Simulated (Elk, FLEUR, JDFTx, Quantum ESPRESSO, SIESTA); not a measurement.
## One calculation of PbS, 5 ways

```
CELL_PARAMETERS angstrom
0.00000 2.96575 2.96575
2.96575 0.00000 2.96575
2.96575 2.96575 0.00000
ATOMIC_POSITIONS crystal
Pb 0.00000 0.00000 0.00000
S 0.50000 0.50000 0.50000
```

Alike in all runs: task equation of state; functional LDA; k mesh 8 × 8 × 8; occupations fermi-dirac, width 0.05 eV; no spin polarisation; no spin-orbit coupling. LDA stands for any of its common fits.

```csv
program and potentials,plane-wave cutoff (eV),notes,equilibrium volume (Å³/atom),bulk modulus (GPa)
"JDFTx, PseudoDojo-SR-LDA-0.4.1-standard with smoothed tails",762,-,24.95,63.8
"Elk, all-electron APW+lo, large basis",-,-,?,?
"FLEUR, all-electron, FLAPW",-,-,24.94,63.7
"Quantum ESPRESSO, PseudoDojo 0.4.1 SR LDA standard",762,-,24.95,63.8
"SIESTA, files PseudoDojo sr-lda-0.4.1-standard, DZP (energy shift 0.003 Ry; two zetas on semicore shells)",-,atomic basis,25.33,63.4
```

Q: Estimate from the other rows what the run with Elk, all-electron APW+lo, large basis gave.

A: Equilibrium volume 24.97 Å³/atom; bulk modulus 63.6 GPa. The other rows, which needn't bracket it: equilibrium volume 24.94 to 25.33; bulk modulus 63.4 to 63.8.

Timing: 3 of the runs behind this (inputs of 2 atoms) needed 2.4 to 2.7 min of wall time each, on 1 to 4 threads of various Arm Neoverse and Intel Xeon processors. The hosts were shared with other jobs, which can slow a run. The version of Quantum ESPRESSO was 7.5.
